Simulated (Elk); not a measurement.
Runs of Elk 11.2.3 (patched build) on HfN. The structure is cubic, space group Fm-3m (No. 225). The conventional cell has a = 4.512 Å, b = 4.512 Å, c = 4.512 Å, α = 90.00°, β = 90.00°, γ = 90.00°. Around Hf (site symmetry m-3m) lie 6 N at 2.26 Å. N (site symmetry m-3m) is surrounded by 6 Hf at 2.26 Å. 

```tsv
level	V0 of scaled cells (Å³/atom)	B0 (GPa)
revPBE+D3(BJ)	11.47	275
revPBE	(b)	252
revPBE+D3	11.45	275
revPBE+D4	11.50	(a)
```

Alike in all rows: task equation of state; potentials or basis APW+lo converged; no spin polarisation; cell as given; k mesh 7 × 7 × 7; smearing fermi-dirac 0.05 eV; rgkmax 10.

Task: Fill in the values left out.

Result: (a) 265; (b) 11.92.

The revPBE+D3(BJ) equation of state behind this (2 atoms in its input) needed 3.8 min on 4 threads of Arm Neoverse N1. The host was shared with other jobs, which can slow a run.
